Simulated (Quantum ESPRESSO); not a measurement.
Input of a Quantum ESPRESSO 7.5 run:

pw.in

```
&CONTROL
  calculation = 'scf'
  prefix = 'pwscf'
  outdir = './tmp'
  pseudo_dir = './pseudo'
  tprnfor = .true.
  tstress = .true.
  disk_io = 'low'
/
&SYSTEM
  ibrav = 0
  nat = 2
  ntyp = 2
  ecutwfc = 60
  ecutrho = 440
  nbnd = 20
  occupations = 'smearing'
  smearing = 'fd'
  degauss = 0.00367493
/
&ELECTRONS
  conv_thr = 4d-10
  electron_maxstep = 120
  mixing_beta = 0.5
/
ATOMIC_SPECIES
Hg   200.5920 Hg_ONCV_PBE-1.0.oncvpsp.upf
Se    78.9710 Se_pbe_v1.uspp.F.UPF
CELL_PARAMETERS angstrom
   0.0000000000    2.9046120000    2.9046120000
   2.9046120000    0.0000000000    2.9046120000
   2.9046120000    2.9046120000    0.0000000000
ATOMIC_POSITIONS crystal
Hg     0.0000000000    0.0000000000    0.0000000000
Se     0.5000000000    0.5000000000    0.5000000000
K_POINTS automatic
8 8 8 0 0 0
```

pp_density.in

```
&INPUTPP
  prefix = 'pwscf'
  outdir = './tmp'
  filplot = 'density.dat'
  plot_num = 0
/
&PLOT
  nfile = 1
  filepp(1) = 'density.dat'
  iflag = 3
  output_format = 6
  fileout = 'density.cube'
/
```

File pp_potential.in:

```
&INPUTPP
  prefix = 'pwscf'
  outdir = './tmp'
  filplot = 'potential.dat'
  plot_num = 11
/
&PLOT
  nfile = 1
  filepp(1) = 'potential.dat'
  iflag = 3
  output_format = 6
  fileout = 'potential.cube'
/
```

Potentials or basis: SSSP 1.3 efficiency PBE.

Command:

```sh
$ OMP_NUM_THREADS=1 mpirun -n 2 pw.x -nk 2 -in pw.in > pw.out
$ OMP_NUM_THREADS=1 mpirun -n 1 pp.x -in pp_density.in > pp_density.out
$ OMP_NUM_THREADS=1 mpirun -n 1 pp.x -in pp_potential.in > pp_potential.out
```

Task: Estimate the pressure.

Result: -0.6 GPa.

Task: Estimate the band gap on the k mesh.

Result: None (metal or under the smearing width).

The run has no spin-orbit coupling, so splittings on Hg are missing.

Time and hardware: the PBE single point behind this (2 atoms in its input) took 24 s on 2 MPI ranks of Intel Xeon Platinum 8488C (Sapphire Rapids). The host was shared with other jobs, which can slow a run.
